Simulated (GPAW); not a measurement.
The system is BaLiF3.

```
Ba F Li
1.0
     3.98858    0.00000    0.00000
     0.00000    3.98858    0.00000
     0.00000    0.00000    3.98858
Ba F Li
1 3 1
Direct
  0.00000 0.00000 0.00000
  0.50000 0.00000 0.50000
  0.50000 0.50000 0.00000
  0.00000 0.50000 0.50000
  0.50000 0.50000 0.50000
```

The cell comes from a database or a generator and needn't be the stable form of this composition.

* Program: GPAW 26.7.0
* Task: single point
* Functional: PBE
* Potentials or basis: GPAW PAW data sets (gpaw-data 1.2.1)
* Cutoff: 800 eV
* Basis: pw
* k mesh: 7 × 7 × 7
* Occupations: fermi-dirac, width 0.05 eV
* Spin: no spin polarisation

On this cell: pressure 2.3 GPa; largest force zero by symmetry; band gap on the k mesh 6.67 eV, direct.

The same run follows on a disturbed copy (atoms moved at random, drawn with an rms of 0.05 Å):

```
Ba F Li
1.0
     3.98858    0.00000    0.00000
     0.00000    3.98858    0.00000
     0.00000    0.00000    3.98858
Ba F Li
1 3 1
Cartesian
  0.0278 -0.0408 -0.0075
  1.9888 -0.0028 1.9412
  1.9889 2.0039 0.0386
  0.0023 1.9501 2.0004
  1.9620 1.9764 1.9517
```

Question: What does the disturbed cell give?

Answer: The energy moves by +5.0 meV/atom; pressure 2.5 GPa; largest force 0.413 eV/Å; band gap on the k mesh 6.67 eV, direct.

Forces on the atoms (eV/Å):
```
Ba  -0.136  0.085 -0.037
F    0.024 -0.103  0.198
F    0.025 -0.056 -0.409
F   -0.068  0.079  0.049
Li   0.156 -0.005  0.200
```

Stress tensor (GPa, compression positive):
```
 2.45 -0.07  0.04
-0.07  2.46  0.02
 0.04  0.02  2.69
```

Caveats: spin-orbit coupling is left out, which moves the levels of the heavy elements; an odd mesh through Γ misses points on the zone boundary, where band edges often lie.

Run times: of two timed runs behind this (PBE single point; inputs of 5 atoms), the shorter took 85 s of wall time and the longer 12 min, on one thread of AMD EPYC (Zen 3). The hosts were shared with other jobs, which can slow a run.
